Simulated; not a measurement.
## AlGaAs₂: moving Ga off its site

AlGaAs₂, R3m, a = 4.009 Å, c = 19.633 Å. The structure is a Materials Project entry; whether it is the stable form wasn't checked. The program: PBEsol, PAW, 420 eV, Γ-centred 12×12×12 mesh on 4 atoms, Gaussian smearing 0.05 eV; no spin polarisation.

```
CELL_PARAMETERS angstrom
2.00427 1.15717 6.54431
-2.00427 1.15717 6.54431
0.00000 -2.31433 6.54431
ATOMIC_POSITIONS crystal
Al 0.99977 0.99977 0.99977
Ga 0.50013 0.50013 0.50013
As 0.12500 0.12500 0.12500
As 0.62509 0.62509 0.62509
```

Atom 2 (Ga) moves by x along the unit vector (0.000, 0.000, 1.000), with its periodic images; all else is held. y is the free energy of the cell over the start, F the force along the path summed over the moved atoms.

| x (Å) | y (meV) | F (eV/Å) |
| --- | --- | --- |
| -0.2000 | ? | ? |
| -0.1333 | 82.3 | 1.15 |
| -0.0667 | 22.1 | 0.64 |
| 0.0000 | 0.0 | 0.00 |
| 0.0333 | 5.9 | -0.37 |
| 0.0667 | 24.8 | -0.77 |
| 0.1000 | 57.9 | -1.22 |
| 0.1333 | 106.5 | -1.71 |
| 0.1667 | 172.4 | -2.25 |
| 0.2000 | 257.0 | -2.84 |

Problem. Fit y = c2 x² + c3 x³ + c4 x⁴ to the energies of the other rows, give the force constant, and predict energy and force of the missing row.

Solution. Least squares on the rows shown. y = 5239.6 x² + 5099.1 x³ + 4132.3 x⁴. The force constant is 2 c2 = 10.5 eV/Å² (for all images moving together, not for a lone atom). The force −dy/dx at the missing row is 1.62 eV/Å (computed 1.55). At x = -0.2000 the fit asked for gives 175.4 meV. The run gave 172.9 meV, so the fit is 2.5 meV too high, a small miss on the scale of the series. The form still works here, 20 % of the fitted range beyond its end.

Cost: 10 runs of about 2.6 core-minutes in all, on AMD EPYC 9R45 (Zen 5) (shared hosts).

Ga sits in a single well along this path, and the well is clearly lopsided: at equal displacement the energy is always higher on the positive side, with 257.0 meV at one end against 172.9 meV at the other. The geometry of the tetrahedral site explains this. Motion along +c drives Ga straight at the As atom above it, so that one bond takes the full compression and short-range repulsion rises steeply. Motion the other way stretches this bond and pushes Ga towards the three As atoms below, whose bonds lie at a shallow angle to the layer and shorten much less. The positive cubic term is therefore what ordinary bond anharmonicity gives at a site without inversion symmetry, and is no sign of an off-centre instability. The restoring force combines bond stretching with bond bending, so the force constant isn't that of a single Ga–As bond. Nor does it give a phonon frequency by itself, because in the real optical modes Al and As move too.
